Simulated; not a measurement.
Density of states of Cu3Pd (Pm-3m, a = 3.719 Å, b = 3.719 Å, c = 3.719 Å, α = 90.00°, β = 90.00°, γ = 90.00°), in states per eV and primitive cell, averaged over bins of 0.5 eV. Computed with DFT PBE, scalar-relativistic, plane waves, PAW.

Settings: cutoff 420 eV, Γ-centred mesh 12×12×12 on the computed 4-atom cell, Gaussian smearing of 0.10 eV; no spin polarisation.

The cell is relaxed at this level. The states (both spins) are summed by tetrahedra on a 18×18×18 mesh at the self-consistent density. Energies are bin centres; the table starts no lower than −8 eV and ends at 6 eV, or lower where the solved bands end.

It is a metal at this level.

| E − E_F (eV) | total | Cu 3d | Pd 4d | Cu 4s |
| --- | --- | --- | --- | --- |
| -7.80 | 0.26 | 0.00 | 0.00 | 0.24 |
| -7.30 | 0.37 | 0.00 | 0.00 | 0.34 |
| -6.80 | 0.48 | 0.01 | 0.01 | 0.43 |
| -6.30 | 0.62 | 0.03 | 0.03 | 0.53 |
| -5.80 | 0.87 | 0.08 | 0.10 | 0.67 |
| -5.30 | 1.63 | 0.29 | 0.45 | 0.85 |
| -4.80 | 3.46 | 1.24 | 1.31 | 0.84 |
| -4.30 | 4.40 | 1.93 | 1.90 | 0.50 |
| -3.80 | 8.83 | 5.37 | 3.08 | 0.15 |
| -3.30 | 6.55 | 4.39 | 1.90 | 0.13 |
| -2.80 | 11.38 | 9.31 | 1.57 | 0.28 |
| -2.30 | 14.06 | 12.09 | 1.46 | 0.28 |
| -1.80 | 11.42 | 9.95 | 1.17 | 0.16 |
| -1.30 | 12.62 | 9.21 | 3.14 | 0.18 |
| -0.80 | 6.88 | 4.05 | 2.40 | 0.33 |
| -0.30 | 1.94 | 0.80 | 0.48 | 0.48 |
| 0.20 | 1.25 | 0.36 | 0.15 | 0.50 |
| 0.70 | 0.74 | 0.13 | 0.09 | 0.28 |
| 1.20 | 1.08 | 0.13 | 0.14 | 0.29 |
| 1.70 | 1.20 | 0.12 | 0.13 | 0.30 |
| 2.20 | 1.16 | 0.09 | 0.08 | 0.26 |
| 2.70 | 1.03 | 0.06 | 0.06 | 0.20 |
| 3.20 | 0.93 | 0.05 | 0.04 | 0.16 |
| 3.70 | 0.81 | 0.03 | 0.03 | 0.12 |
| 4.20 | 0.69 | 0.02 | 0.02 | 0.09 |
| 4.70 | 0.70 | 0.02 | 0.02 | 0.17 |
| 5.20 | 1.19 | 0.03 | 0.05 | 0.47 |
| 5.70 | 1.22 | 0.03 | 0.03 | 0.37 |

The columns after the total are the Löwdin projections on the occupied valence shells of the potentials. The rest of the total lies in shells that are empty in the free atom, which aren't projected, and between the atoms.

Cost: 1 run of about 0.87 core-minutes, on Arm Neoverse V2 (shared hosts).